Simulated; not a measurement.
Runs of the program on ThSb. It takes space group Fm-3m (No. 225, cubic). The conventional cell has a = 6.318 Å, b = 6.318 Å, c = 6.318 Å, α = 90.00°, β = 90.00°, γ = 90.00°. Around Th (site symmetry m-3m) lie 6 Sb at 3.16 Å. Sb (site symmetry m-3m) is surrounded by 6 Th at 3.16 Å.

```tsv
task	level	U	cell	cutoff (eV)	hubbard projectors	double counting	gap on the mesh (eV)	pressure (GPa)
relaxation of cell and atoms	r2SCAN+rVV10	-	relaxed	500	-	-	none	0.0
density of states	PBE+U	Th f U = 4 eV	as given	420	ortho-atomic (the default)	fll (the default)	none	3.7
density of states	PBE	-	as given	420	-	-	none	2.1
density of states	PBE+U	Th f U = 3 eV	as given	420	ortho-atomic (the default)	fll (the default)	none	3.3
density of states	PBE+U	Th f U = 5 eV	as given	420	ortho-atomic (the default)	fll (the default)	none	(a)
```

Alike in all rows: potentials or basis built-in PAW; no spin polarisation; k mesh 7 × 7 × 7; smearing fermi-dirac 0.05 eV.

Problem. Fill in the values left out.

Solution. (a) 4.2.

Caveats: spin-orbit coupling is left out, which moves the levels of the heavy elements; the magnetic or orbital state may not be the lowest (some runs); U without spin polarisation on a metal has little footing (some runs); the U is typed as a test and isn't derived for this compound (some runs); the plane-wave basis is chosen anew once the cell has moved, so the energies of steps on either side of that aren't comparable (some runs); pairwise dispersion overbinds metals, which lowers pressure and volume (some runs); the PAW data sets come from PBE, with cores solved anew for the run's functional, which leaves a small shift of forces and pressure (some runs).

A k mesh can miss the band edges, and the runs leave out spin-orbit coupling on Sb, Th.

A gap of «none» marks a metal or a gap under the smearing width.

Timing: 5 timed runs behind this (inputs of 2 atoms) took 1.8 to 22 s of wall time each (median 2.8 s), on 2 threads of Arm Neoverse V2. Launch command: `dft run input.yaml --threads 2 --pin off --max-ram 5632MiB --backend cpu --events-out ev --progress --plain --runs-dir out`. The hosts were shared with other jobs. The program was a development build.
